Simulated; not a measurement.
# NbC: response to strain

Aim: deform NbC (equal xy, yz and zx engineering shear strains of +1 %) and compute stress, forces and field gradients with LAPW, PAW and all-electron datasets made for the crystal.

Method: DFT PBE, scalar-relativistic.

### 1 Starting point

The structure is cubic, space group Fm-3m (No. 225). Conventional cell: a = 4.400 Å, b = 4.400 Å, c = 4.400 Å, α = 90.00°, β = 90.00°, γ = 90.00°. Nb (site symmetry m-3m) is surrounded by 6 C at 2.20 Å. C (site symmetry m-3m) has 6 Nb at 2.20 Å as nearest neighbours.

Coordinates:

```xyz
2
Lattice="0.0000 2.2000 2.2000 2.2000 0.0000 2.2000 2.2000 2.2000 0.0000" Properties=species:S:1:pos:R:3 pbc="T T T"
Nb    0.0000    0.0000    0.0000
C     2.2000    2.2000    2.2000
```

Atoms are numbered in the order of the input: Nb1, C2.

### 2 The deformed structure

Space group Fm-3m before, R-3m after.

### 3 All-electron LAPW

Input file input.yaml:

```yaml
crystal:
  lattice:
    - [0.022, 2.211, 2.211]
    - [2.211, 0.022, 2.211]
    - [2.211, 2.211, 0.022]
  atoms:
    - { symbol: Nb, position: [0.0, 0.0, 0.0] }
    - { symbol: C, position: [0.5, 0.5, 0.5] }
kpoints:
  mp_grid: { grid: [14, 14, 14] }
  band_path:
    path:
      - [0.0, 0.0, 0.0]
      - [0.5, 0.5, 0.5]
      - [0.247543133, 0.5, 0.752456867]
      - [-0.247543133, 0.247543133, 0.5]
      - [0.0, 0.0, 0.5]
      - [0.0, 0.0, 0.0]
      - [-0.3737715665, 0.0, 0.3737715665]
      - [0.0, 0.3737715665, 0.6262284335]
      - [0.0, 0.5, 0.5]
    npoints: 5
scf:
  occupations: { method: fermi_dirac, width: 0.08 }
hamiltonian:
  xc: pbe
  pseudopotentials: { kind: all_electron, lapw: { basis_error: 0.00025 } }
output:
  forces: true
  stress: true
  eigenvalues: true
```

Started as:

```
$ dft run input.yaml --threads 1 --pin off --max-ram 3072MiB --backend cpu --events-out ev --progress --plain --runs-dir out
```

### 4 PAW on the default files

Input file input.yaml:

```yaml
crystal:
  lattice:
    - [0.022, 2.211, 2.211]
    - [2.211, 0.022, 2.211]
    - [2.211, 2.211, 0.022]
  atoms:
    - { symbol: Nb, position: [0.0, 0.0, 0.0] }
    - { symbol: C, position: [0.5, 0.5, 0.5] }
kpoints:
  mp_grid: { grid: [14, 14, 14] }
scf:
  occupations: { method: fermi_dirac, width: 0.08 }
hamiltonian:
  xc: pbe
  pseudopotentials: { kind: paw }
output:
  forces: true
  stress: true
  eigenvalues: true
  efg: { contact_densities: true }
```

### 5 All-electron PAW on datasets made for the crystal

Changes to input.yaml since step 4:

```diff
@@ -14,3 +14,3 @@
   xc: pbe
-  pseudopotentials: { kind: paw }
+  pseudopotentials: { kind: all_electron, datasets: crystal }
 output:
```

(Steps that only read results are left out.)

**Question.** What will these runs give? Wanted: pressure; largest shear or deviatoric stress.

The runs gave:

| quantity | value |
| --- | --- |
| pressure | LAPW 19.51, PAW 19.54, crystal datasets 19.51 GPa |
| largest shear or deviatoric stress (LAPW) | 1.83 GPa |

What this shows: The largest part of the stress beyond the pressure is 1.83 GPa in size; the atoms are carried along and not relaxed. No run of the undeformed cell stands beside it, so the pressure holds what the given cell had before the change. PAW: stress within 0.04 GPa of LAPW. Crystal datasets: stress within 0.01 GPa of LAPW.

Cost: 3 timed runs behind this (inputs of 2 atoms) took 6.8 to 80 s of wall time each, on one thread of Intel Xeon Platinum 8375C (Ice Lake). The hosts were shared with other jobs. The program was a development build.
